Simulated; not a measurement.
GaN (F-43m), a vibration from a frozen displacement

All numbers below come from DFT r2SCAN, scalar-relativistic, plane waves, PAW. Cutoff 500 eV, Γ-centred 6×6×6 k-points, Gaussian smearing of 0.05 eV. No spin polarisation. Energies are free energies at this smearing, counted from the undisturbed cell; pressure is positive in compression.

The starting cell (as given, not relaxed at this level; it stands at -1.2 GPa; this zinc-blende form isn't the usual structure):

```
Ga N
1.0
     4.50700    0.00000    0.00000
     0.00000   -4.50700    0.00000
     0.00000    0.00000   -4.50700
Ga N
4 4
Direct
  0.00000 0.50000 0.50000
  0.50000 0.00000 0.50000
  0.50000 0.50000 0.00000
  0.00000 0.00000 0.00000
  0.75000 0.75000 0.75000
  0.25000 0.25000 0.75000
  0.25000 0.75000 0.25000
  0.75000 0.25000 0.25000
```

Atom 1 (Ga) is moved by x along the Cartesian unit vector (0.000, 0.000, 1.000); the cell and all other atoms stay fixed. The cell's volume is 91.55 Å³; the moved atoms weigh 69.723 u together and the others 265.197 u. Some rows repeat others by symmetry and weren't run.

```
  x (Å)  ΔE (meV/cell) total force on the moved atoms along the move (eV/Å) pressure (GPa)
-0.6000        2812.16                                                7.8783          8.3376
-0.5400        2347.49                                                7.5861          6.8048
-0.4800        1904.73                                                7.1491          5.3296
-0.4200        1492.34                                                6.5752          3.9431
-0.3600        1118.20                                                5.8765          2.6746
-0.3000         789.36                                                5.0679          1.5510
-0.2400         511.91                                                4.1664          0.5971
-0.1800         290.89                                                3.1902         -0.1669
-0.1200         130.22                                                2.1579         -0.7245
 0.0000           0.00                                                0.0000         -1.1779
 0.1200         130.22                                               -2.1579         -0.7245
 0.1800         290.89                                               -3.1902         -0.1669
 0.2400         511.91                                               -4.1664          0.5971
 0.3000         789.36                                               -5.0679          1.5510
 0.3600        1118.20                                               -5.8765          2.6746
 0.4200        1492.34                                               -6.5752          3.9431
 0.4800        1904.73                                               -7.1491          5.3296
 0.5400        2347.49                                               -7.5861          6.8048
 0.6000        2812.16                                               -7.8783          8.3376
```

Task: What frequency belongs to this motion?

Result: The force constant is k = −dF/dx = 17.983 eV/Å², from the parabola through x = -0.1200, 0 and 0.1200. In every cell the moved atoms swing against the rest, so the mass is μ = m₁m₂/(m₁ + m₂) = 55.208 u, and ν̃ = 521.5 cm⁻¹ × √(|k|/μ) = 298 cm⁻¹, at this cell's pressure of -1.2 GPa. The pattern needn't be a normal mode: ν̃² is then a weighted mean of the squared nonzero frequencies at the zone centre of this cell, taken without macroscopic field, so it lies between the lowest and the highest of them.

Task: How far does the harmonic law reach?

Result: At x = -0.600 Å, kx²/2 = 3236.85 meV against the computed 2812.16 meV (-13.1 %): the well softens in this direction at large amplitude.

Task: The pressure changes with x². What does that say about the frequency under compression?

Result: With E = k(V)x²/2, k ∝ V^(−2γ) and x scaling with the cell as V^(1/3), P − P0 = −∂E/∂V = (2γ − 2/3) ΔE/V. At x = 0.1800 Å, V(P − P0) = 91.55 × 1.01099 / 160.2 eV = 577.70 meV and ΔE = 290.89 meV, so γ = 1/3 + V(P − P0)/(2ΔE) = 1.33. This is the Grüneisen parameter of the motion under uniform scaling of the cell: shrinking the cell evenly by 1 % in volume raises the frequency by about 1.33 %.

The well is even in the displacement, as the site symmetry requires, because the gallium atom moves towards one pair of nitrogen neighbours and away from the other. Its softening at large amplitude probably comes from bond geometry and anharmonicity together: the shortened bonds swing aside, so they are compressed less than in proportion to the displacement, while the stretched ones lose stiffness.

The value of 298 cm⁻¹ lies far below the known transverse optical mode of GaN, and this is no sign of overly soft bonds. In that mode the light nitrogen sublattice does most of the moving, whereas displacing one heavy gallium atom also brings in zone-boundary acoustic vibrations folded into the conventional cell.

The positive Grüneisen parameter of 1.33 fits polar covalent bonds that stiffen as they shorten. As an average weighted towards the stiffer modes, however, it doesn't rule out a negative value for the transverse acoustic zone-boundary modes, which soften under pressure in many tetrahedral semiconductors.

Cost: 10 of the runs behind this (r2SCAN single point; inputs of 8 atoms) took 14 to 19 s of wall time each (median 14 s), on 1 to 2 threads of Intel Xeon Platinum 8488C (Sapphire Rapids). Launch command of the longest: `dft run input.yaml --threads 2 --pin off --max-ram 5120MiB --backend cpu --events-out ev --progress --plain --runs-dir out`. The hosts were shared with other jobs. The program was a development build.
